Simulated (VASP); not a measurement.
ZnPt:

```xyz
2
Lattice="2.8640 0.0000 0.0000 0.0000 2.8640 0.0000 0.0000 0.0000 3.5100" Properties=species:S:1:pos:R:3 pbc="T T T"
Pt    0.0000    0.0000    0.0000
Zn    1.4320    1.4320    1.7550
```

```yaml
Program: VASP 6.6.1
Task: relaxation of cell and atoms
Functional: r2SCAN
Potentials_or_basis: VASP PAW PBE potentials, release 64 (Pt, Zn)
Cutoff: 600 eV
k_mesh: 9 × 9 × 8
Occupations: methfessel-paxton, width 0.1 eV
Spin: no spin polarisation
```

At the start: pressure -2.4 GPa; volume 14.40 Å³/atom.

Q: Where does the relaxation end?

A: Over 11 steps the energy falls by 2.0 meV/atom and the volume is 14.21 Å³/atom (-1.3 %); space group P4/mmm (No. 123, to 0.05 Å).

The path:
| step | energy change (eV) | largest force (eV/Å) | pressure (GPa) | volume (Å³) |
| --- | --- | --- | --- | --- |
| 1 | 0.0000 | 0.0000 | -2.38 | 28.79 |
| 2 | 0.0018 | 0.0000 | 3.96 | 27.91 |
| 3 | -0.0034 | 0.0000 | 0.38 | 28.38 |
| 4 | -0.0034 | 0.0000 | 0.19 | 28.41 |
| 5 | -0.0040 | 0.0000 | 0.09 | 28.41 |
| 6 | -0.0041 | 0.0000 | 0.09 | 28.41 |
| 7 | -0.0041 | 0.0000 | 0.07 | 28.41 |
| 8 | -0.0041 | 0.0000 | 0.04 | 28.41 |
| 9 | -0.0041 | 0.0000 | 0.05 | 28.41 |
| 10 | -0.0040 | 0.0000 | -0.06 | 28.43 |
| 11 | -0.0041 | 0.0000 | -0.01 | 28.42 |

Final structure:
```
CELL_PARAMETERS angstrom
2.86217 0.00000 0.00000
0.00000 2.86217 0.00000
0.00000 0.00000 3.46934
ATOMIC_POSITIONS crystal
Pt 0.00000 0.00000 0.00000
Zn 0.50000 0.50000 0.50000
```

Caveat: the PAW data sets were made with another functional, which shifts forces and pressure a little.

The r2SCAN cell relaxation behind this (2 atoms in its input) took 11 min of wall time on one MPI rank of AMD EPYC 7R13 (Zen 3). The command was `mpirun -np 1 vasp_std > vasp.out`. The host was shared, so the time is rough.
